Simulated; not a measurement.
**ZnCdSeS: a single-point run**

Aim: a sound single-point run of ZnCdSeS. The structure is shown as the input types it.

Program: an electronic-structure code. Level of theory: density functional or hybrid calculation with the settings of its input, plane waves (as first typed). These are calculated values, not measurements.

**1. Starting point**

It takes space group P3m1 (No. 156, trigonal). The conventional cell has a = 4.043 Å, b = 4.043 Å, c = 6.773 Å, α = 90.00°, β = 90.00°, γ = 120.00°. Zn (site symmetry 3m) is surrounded by 3 S at 2.43 Å and 1 Se at 2.45 Å. Around Cd (site symmetry 3m) lie 1 S at 2.53 Å and 3 Se at 2.59 Å. Around Se (site symmetry 3m) lie 1 Zn at 2.45 Å and 3 Cd at 2.59 Å. S (site symmetry 3m) is surrounded by 3 Zn at 2.43 Å and 1 Cd at 2.53 Å.

Coordinates:

```xyz
4
Lattice="4.0429 0.0000 0.0000 -2.0215 3.5013 0.0000 0.0000 0.0000 6.7730" Properties=species:S:1:pos:R:3 pbc="T T T"
Zn    0.0000    2.3342    6.7084
Cd    0.0000    0.0000    3.5103
Se    0.0000    2.3342    2.3804
S     0.0000    0.0000    6.0402
```

**2. The calculation**

Input file input.yaml:

```yaml
crystal:
  lattice:
    - [4.0429329531, 0.0, 0.0]
    - [-2.0214664766, 3.5012826432, 0.0]
    - [0.0, 0.0, 6.7730407084]
  atoms:
    - { symbol: Zn, position: [0.3333333333, 0.6666666667, 0.9904576825] }
    - { symbol: Cd, position: [0.0, 0.0, 0.5182794056] }
    - { symbol: Se, position: [0.3333333333, 0.6666666667, 0.35145851] }
    - { symbol: S, position: [0.0, 0.0, 0.8918044019] }
kpoints:
  mp_grid: { grid: [6, 6, 4] }
hamiltonian:
  xc: pbe
scf:
  occupations: { method: methfessel_paxton, width: 1.5 }
  n_extra_bands: 5
output:
  forces: true
  stress: true
  eigenvalues: true
```

On the command line:

```console
$ dft run input.yaml --threads 4 --pin off --max-ram 4608MiB --backend cpu --events-out ev --progress --plain --runs-dir out
```

**Question.** How will this run end, and is anything wrong with its input?

This run ends as converged. Convergence says nothing about whether the input makes sense.

In the input, scf.occupations.method is methfessel_paxton; scf.occupations.width is 1.5. The width is far wider than usual, so occupations near the Fermi level are blurred and the entropy term grows.

The test: delete scf.occupations.width (the default then holds) and set scf.occupations.method to fixed.

Of two timed runs behind this (inputs of 4 atoms), the shorter took 5.5 s of wall time and the longer 7.6 s, on 4 threads of Intel Xeon at 2.5 GHz (Skylake/Cascade Lake). Of these: PBE single point, 5.5 s. The hosts were shared, and the program was a development build.
